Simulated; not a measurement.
Input and command of a calculation (plane waves; scalar-relativistic PAW potentials unless the input names others):

```yaml
crystal:
  lattice:
    - [-0.35555844, 3.2107816028, 3.2107816028]
    - [2.8552231628, 0.0, 2.8552231628]
    - [2.8552231628, 2.8552231628, 0.0]
  atoms:
    - { symbol: "Y", position: [0.0438421804, -0.0146140601, -0.0146140601] }
    - { symbol: Zn, position: [0.4561578196, 0.5146140601, 0.5146140601] }
basis:
  ecutwfc: 420
kpoints:
  mp_grid: { grid: [12, 12, 12] }
hamiltonian:
  xc: pbe
  hubbard: { sites: [{ species: "Y", l: d, u_eff: -5.0 }] }
scf:
  occupations: { method: gaussian, width: 0.1 }
  max_iter: 50
output:
  forces: true
  eigenvalues: true
  stress: true
```

```bash
dft run input.yaml --threads 1 --pin off --max-ram 1331MiB --backend cpu --events-out ev --progress --plain --runs-dir out
```

Abridged log:
```
Y: projections on atomic orbitals take those of the free atom [Ar 3d10] 4s2 4p6 4d1 5s2, of charge +0.00 (hamiltonian.pseudopotentials.projection_atoms); the dataset's partial waves leave at most 3.7e-6 of an orbital's norm unspanned inside its sphere
Zn: projections on atomic orbitals take those of the free atom [Ar] 3d10 4s2, of charge +0.00 (hamiltonian.pseudopotentials.projection_atoms); the dataset's partial waves leave at most 6.8e-7 of an orbital's norm unspanned inside its sphere
Pseudopotentials: kind: paw
Pseudopotential: Y, paw, valence charge 11, recommended cutoff 420 eV (normal)
Pseudopotential: Zn, paw, valence charge 12, recommended cutoff 420 eV (normal)
Functional definition: PBE
Crystal: 2 atoms, lattice volume = 55.249 Å³
Basis set: ecut = 420 eV, 1105 PW (Γ), exchange–correlation on 64×54×54 points (8 copies of the dense FFT grid, shifted against one another)
Bands: 16, of which v1, the nominal top of the filled ones, is band 12 counted from 1 (11 counted from 0)
Symmetry: 6 space group operations
Space group: R3m (ITA 160), of the structure as read, at distance tolerance 3.8e-5 Å
k-points: 189 of 1728 (time reversal used)
Initial density: superposition of atomic densities (chi_scale 0.1, normalization cell, long waves kept (reshape's long-wave potential 0.00 eV rms))
Initial wavefunctions: pseudopotential atomic-orbital guess
Functional: x = pbe(κ = 0.804, μ = 0.21951497), c = pbe(β = 0.06672455)
SCF iter   1: F=—  HF=-7174.339315 eV  |F-HF|=—  |Δ(HF+E_count)|=         —  Δρ=8.85e-2  dr2=4.84e0  ethr=3.10e-3  ⟨swp⟩=5.6  Hψ=13804  notcnv=0
SCF iter   2: F=—  HF=-7172.890578 eV  |F-HF|=—  |Δ(HF+E_count)|=    1.45e0  Δρ=4.02e-2  dr2=3.72e-1  ethr=3.10e-3  ⟨swp⟩=2.6  Hψ=6979  notcnv=0  defer=29
SCF iter   3: F=—  HF=-7172.481500 eV  |F-HF|=—  |Δ(HF+E_count)|=   4.09e-1  Δρ=1.35e-2  dr2=1.89e-1  ethr=1.62e-3  ⟨swp⟩=2.0  Hψ=6768  notcnv=0  defer=36
SCF iter   4: F=—  HF=-7172.418273 eV  |F-HF|=—  |Δ(HF+E_count)|=   6.32e-2  Δρ=6.06e-3  dr2=4.08e-2  ethr=8.20e-4  ⟨swp⟩=1.5  Hψ=4692  notcnv=0  defer=37
SCF iter   5: F=—  HF=-7172.410642 eV  |F-HF|=—  |Δ(HF+E_count)|=   7.63e-3  Δρ=1.88e-3  dr2=1.57e-3  ethr=1.78e-4  ⟨swp⟩=2.0  Hψ=4384  notcnv=0  defer=37
SCF iter   6: F=—  HF=-7172.410090 eV  |F-HF|=—  |Δ(HF+E_count)|=   5.53e-4  Δρ=9.66e-4  dr2=4.51e-4  ethr=6.82e-6  ⟨swp⟩=2.4  Hψ=6052  notcnv=0  defer=37
SCF iter   7: F=—  HF=-7172.409997 eV  |F-HF|=—  |Δ(HF+E_count)|=   9.23e-5  Δρ=3.24e-4  dr2=3.51e-5  ethr=1.96e-6  ⟨swp⟩=2.0  Hψ=3967  notcnv=0  defer=37
SCF iter   8: F=—  HF=-7172.410005 eV  |F-HF|=—  |Δ(HF+E_count)|=   7.87e-6  Δρ=2.14e-4  dr2=1.85e-5  ethr=1.52e-7  ⟨swp⟩=1.2  Hψ=3173  notcnv=0  defer=37
SCF iter   9: F=—  HF=-7172.410002 eV  |F-HF|=—  |Δ(HF+E_count)|=   3.60e-6  Δρ=2.91e-5  dr2=5.09e-7  ethr=8.05e-8  ⟨swp⟩=2.0  Hψ=4103  notcnv=0  defer=37
SCF iter  10: F=-7172.410001 eV  HF=-7172.410001 eV  |F-HF|=1.12e-8  |Δ(HF+E_count)|=   5.80e-7  Δρ=8.26e-6  dr2=4.03e-8  ethr=4.35e-10  ⟨swp⟩=5.7  Hψ=12426  notcnv=0
SCF 1 converged in 10 iterations: F = -7172.410001 eV  dr2 = 4.03e-8
SCF converged after 10 iterations
Free energy (F): -7172.410001 eV
Harris-Foulkes:  -7172.410001 eV  (|F-HF|=1.12e-8)
Internal energy: -7172.396433 eV  (E = F + TS)
E sigma→0 (E₀):  -7172.403217 eV
Entropy (-TS):   -0.013568 eV (-6.784 meV/atom)
Fermi energy:    7.079069 eV
--- Forces (eV/Å), atoms counted from 1 ---
  atom   1  Y      0.53901013    -0.53901013    -0.53901013
  atom   2  Zn    -0.53898132     0.53898132     0.53898132
--- Stress (GPa, compression-positive) ---
       -5.232443      -0.121128      -0.121128
       -0.121128      -5.232443       0.121128
       -0.121128       0.121128      -5.232443
  P = ⅓ Tr σ = -5.2324 GPa (-52.324 kbar)
Occupation matrices written to <dir>
```

Q: Find the fault.

A: The fault is an enormous or negative U (hamiltonian.hubbard: not typed → {"sites": [{"species": "Y", "l": "d", "u_eff": -5.0}]}, the first being the value of the sound run). Setting it back cures it. The run converged all the same, with an energy at zero smearing 2.3 eV/atom below the reference's (the Hamiltonian itself differs), pressure -5.23 GPa, largest force 0.934 eV/Å, no gap on the mesh, so convergence alone doesn't show that an input is right. A reference run from the same start on usual settings converged with pressure -1.60 GPa, largest force 1.129 eV/Å, no gap on the mesh.

Run times: 4 timed runs behind this (inputs of 2 atoms) took 7.2 to 51 s of wall time each, on one thread (processor not recorded). For example: PBE single point, 31 s. The program was a development build.
